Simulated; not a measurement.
## CaC2 under changes of volume

One of the cells (15.974 Å³/atom); the others are scaled copies at fixed shape and fractional positions:

```
Ca C
1.0
    -1.93430    1.93430    3.20211
     1.93430   -1.93430    3.20211
     1.93430    1.93430   -3.20211
Ca C
1 2
Direct
  0.00000 0.00000 0.00000
  0.40211 0.40211 0.00000
  0.59789 0.59789 0.00000
```

The cell comes from a database or a generator and needn't be the stable form of this composition.

```yaml
Program: an electronic-structure code
Functional: LDA
Potentials_or_basis: built-in PAW
Cutoff: "420 eV (not typed: the program's choice for these potentials)"
k_mesh: 10 × 10 × 10
Occupations: fermi-dirac, width 0.05 eV
Spin: no spin polarisation
```

| volume (Å³/atom) | energy over the lowest point (meV/atom) | pressure (GPa) | gap on the mesh (eV) | largest force (eV/Å) |
| --- | --- | --- | --- | --- |
| 15.016 | 1.04 | 1.7 | 1.05 | 1.985 |
| 15.335 | 0.00 | -0.6 | 1.10 | 1.314 |
| 15.655 | ? | ? | ? | ? |
| 15.974 | 10.30 | -4.5 | 1.18 | 0.092 |
| 16.294 | 20.87 | -6.1 | 1.22 | 0.465 |
| 16.613 | 34.56 | -7.6 | 1.26 | 0.988 |
| 16.933 | 51.11 | -9.0 | 1.29 | 1.480 |

Question: What does the run at 15.655 Å³/atom give?

Answer: Energy over the lowest point 3.24 meV/atom; pressure -2.6 GPa; gap on the mesh 1.14 eV; largest force 0.684 eV/Å.

Worked out: A Birch-Murnaghan fit of order 3 (a polynomial in V^(-2/3)) to the other rows has its minimum at 15.25 Å³/atom with B0 = V·E''(V) = 105 GPa and B' = 3.9 at fixed shape and positions, which overstates the stiffness. It gives 3.23 meV/atom at 15.655 Å³/atom, against the run's 3.24, and -dE/dV = -2.6 GPa, against -2.6. A straight line through the other rows of the gap, of slope 2 eV per unit of ln V, gives 1.14 eV, against the run's 1.14.

Energies are extrapolated to zero smearing.

Caveats: the PAW data sets come from PBE, with cores solved anew for the run's functional, which leaves a small shift of forces and pressure; forces of over 1 eV/Å show positions far from the minimum, so gaps and moduli don't describe the material at rest (some runs).

A mesh can miss the band edges.

Run times: 7 timed runs behind this (LDA single point; inputs of 3 atoms) needed 3.6 to 5.4 s of wall time each (median 3.9 s), on one thread of Intel Xeon at 2.3 GHz. Launch command: `dft run input.yaml --threads 1 --pin off --max-ram 3584MiB --backend cpu --events-out ev --progress --plain --runs-dir out`. The hosts were shared with other jobs. The program was a development build.
